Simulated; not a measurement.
## A plane-wave run on Al₂ZnSe₄

The input, for the program (plane waves, PAW):

```yaml
crystal:
  lattice:
    - [0.0, 5.576692, 0.0]
    - [5.576692, 0.0, 0.0]
    - [2.788346, 2.788346, -5.522983]
  atoms:
    - { symbol: Zn, position: [0.0, 0.0, 0.0] }
    - { symbol: Al, position: [0.75, 0.25, 0.5] }
    - { symbol: Se, position: [0.38, 0.39, 0.74] }
    - { symbol: Se, position: [0.61, 0.12, 0.26] }
    - { symbol: Se, position: [0.88, 0.87, 0.74] }
    - { symbol: Se, position: [0.13, 0.62, 0.26] }
    - { symbol: Al, position: [0.5, 0.5, 0.0] }
  symmetry: { tolerance: 0.0003 }
kpoints:
  mp_grid: { grid: [5, 5, 5], shift: [0, 0, 0] }
  band_path:
    path:
      - [0.0, 0.0, 0.0]
      - [0.5, -0.5, 0.0]
      - [0.5, -0.5, 0.25]
      - [0.0, -0.5, 0.0]
      - [0.0, 0.0, 0.0]
      - [0.0, 0.0, 0.5]
      - [0.0, -0.37255702, 0.31372149]
      - [0.0, -0.62744298, -0.31372149]
      - [0.0, 0.0, 0.0]
      - [0.5, -0.5, 0.0]
      - [0.37255702, -0.62744298, -0.12744298]
    npoints: 6
magnetization:
  spin_polarized: false
scf:
  occupations: { method: methfessel_paxton, width: 0.1141 }
  lower_state_search: "off"
  max_iter: 200
hamiltonian:
  pseudopotentials: { kind: paw }
  xc: pbesol
basis:
  ecutwfc: 420
  fft_grid_basis: typed
output:
  forces: true
  stress: true
  eigenvalues: true
  bader: true
  populations: true
  elf: true
  write_potential: true
  volumetric_format: npy
  dos:
    e_range: [-12, 8]
    de: 0.05
    projected: { site_lists: { Al: [Al], Se: [Se], Zn: [Zn] } }
checkpoint:
  read: saved_state
```

The run starts from an earlier solution of this cell. 

Output (shortened):

```
Pseudopotentials: kind: paw
Pseudopotential: Zn, paw, valence charge 12, recommended cutoff 420 eV (normal), Zn.paw
Pseudopotential: Al, paw, valence charge 3, recommended cutoff 420 eV (normal), Al.paw
Pseudopotential: Se, paw, valence charge 16, recommended cutoff 420 eV (normal), Se.paw
Functional definition: PBEsol
  exchange = pbesol_x
  correlation = pbesol_c
Crystal: 7 atoms, lattice volume = 171.762 Å³
Basis set: ecut = 420 eV, 3411 PW (Γ), exchange–correlation on 80×80×96 points (8 copies of the dense FFT grid, shifted against one another)
Bands: 50, of which v1, the nominal top of the filled ones, is band 41 counted from 1 (40 counted from 0)
Symmetry: 4 space group operations
Space group: I-4 (ITA 82), of the structure as read, at distance tolerance 1.7e-3 Å
k-points: 21 of 125 (time reversal used)
Initial density: read from a saved state, or passed on in memory by an earlier SCF of this step, an earlier step, the calling program or the single point that the run made first
Functional: x = pbesol(κ = 0.804, μ = 0.1235), c = pbesol(β = 0.046)
SCF iter   1: F=—  Δρ=5.00e-4  dr2=4.52e-4
SCF iter   2: F=—  S|Δr|=    0.00e0  Δρ=2.73e-4  dr2=1.38e-4
SCF iter   3: F=—  S|Δr|=    0.00e0  Δρ=7.43e-5  dr2=1.23e-5
SCF iter   4: F=—  S|Δr|=    0.00e0  Δρ=5.40e-5  dr2=3.56e-6
SCF iter   5: F=—  S|Δr|=    0.00e0  Δρ=1.77e-5  dr2=5.77e-7
SCF iter   6: F=-26032.3490 eV  S|Δr|=    0.00e0  Δρ=7.02e-6  dr2=8.91e-8
Free energy (F): -26032.3490 eV
Harris-Foulkes:  -26032.3490 eV  (|F-HF|=1.45e-7)
Internal energy: -26032.3490 eV  (E = F + TS)
E sigma→0 (E₀):  -26032.3490 eV
Fermi energy:    6.3821 eV
--- Forces (eV/Å), atoms counted from 1 ---
  atom   1  Zn     0.0000     0.0000     0.0000
  atom   2  Al     0.0000     0.0000     0.0000
  atom   3  Se     0.0290    -0.1336     0.0800
  atom   4  Se    -0.1336    -0.0290    -0.0800
  atom   5  Se    -0.0290     0.1336     0.0800
  atom   6  Se     0.1336     0.0290    -0.0800
  atom   7  Al     0.0000     0.0000     0.0000
--- Stress (GPa, compression-positive) ---
       -0.9099       0.0000       0.0000
        0.0000      -0.9099       0.0000
        0.0000       0.0000      -1.3116
  P = ⅓ Tr σ = -1.0438 GPa (-10.438 kbar)
--- Bader charges: 7 sites ---
  site symbol  charge [e]  shift [e]
     0     Zn      0.7203     0.0005
     1     Al      2.1062     0.0006
     2     Se     -1.2336     0.0002
     3     Se     -1.2336     0.0002
     4     Se     -1.2336     0.0002
     5     Se     -1.2336     0.0002
     6     Al      2.1078     0.0006
```

Total energies depend on the potentials used, so only differences within one code and one set of settings carry meaning.

Origin: a database entry at a rescaled volume.

The run behind this (7 atoms in its input) took 2 min (wall time) on one thread (processor not recorded). The program was a development build.
